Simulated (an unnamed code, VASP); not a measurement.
# One calculation of Ni, two programs

INCAR

```
SYSTEM = Ni
PREC = Accurate ; ENCUT = 600
EDIFF = 1E-6 ; ISMEAR = -1
SIGMA = 0.1 ; LREAL = .False.
LASPH = .True. ; NELM = 80
ALGO = Normal ; ISIF = 3
LWAVE = .False. ; LCHARG = .False.
GGA = RP ; IBRION = 2
NSW = 80 ; EDIFFG = -0.01
```

Contents of KPOINTS:

```
regular mesh
0
Gamma
  15 15 15
  0 0 0
```

POSCAR

```
Ni
1.0
    0.0000000000      1.7619400000      1.7619400000
    1.7619400000      0.0000000000      1.7619400000
    1.7619400000      1.7619400000      0.0000000000
Ni
1
Direct
    0.0000000000      0.0000000000      0.0000000000
```

Input for the unnamed code:

```yaml
crystal:
  lattice:
    - [0.0, 1.76194, 1.76194]
    - [1.76194, 0.0, 1.76194]
    - [1.76194, 1.76194, 0.0]
  atoms:
    - { symbol: Ni, position: [0.0, 0.0, 0.0] }
hamiltonian:
  xc: rpbe
  pseudopotentials:
    kind: paw
    paw:
      Ni: "pseudopotentials/Ni.paw"
basis:
  ecutwfc: 420
  fft_grid_basis: typed
kpoints:
  mp_grid: { grid: [15, 15, 15], shift: [0, 0, 0] }
magnetization:
  spin_polarized: false
scf:
  occupations: { method: fermi_dirac, width: 0.1 }
relax:
  max_steps: 60
  f_tol: 0.01
  cell: {}
```

Alike in both runs: task relaxation of cell and atoms; functional RPBE; k mesh 15 × 15 × 15; occupations fermi-dirac, width 0.1 eV; no spin polarisation.

|  | VASP | unnamed code |
| --- | --- | --- |
| version | VASP 6.6.1 | unnamed code |
| potentials or method | VASP PAW PBE potentials, release 64 (Ni) | plane waves (420 eV) with PAW, scalar-relativistic |
| plane-wave cutoff (eV) | 600 | 420 |
| valence electrons in the cell | 10 | 18 |

|  | VASP | unnamed code | unnamed code less VASP |
| --- | --- | --- | --- |
| relaxed volume (Å³/atom) | 11.18 | 11.17 | -0.008 |
| relaxed cell length with the largest relative difference (Å) | 2.510 | 2.509 | -0.0006 |
| energy change over the relaxation (meV/atom) | -3 | -3 | +0.2 |

The two sets of potentials don't hold the same shells in valence.

Caveats: the PAW data sets were made with another functional, which shifts forces and pressure a little (VASP); the run has no spin polarisation. Zero-point motion and thermal expansion aren't in these numbers. RPBE and its kin give volumes clearly too large for solids.
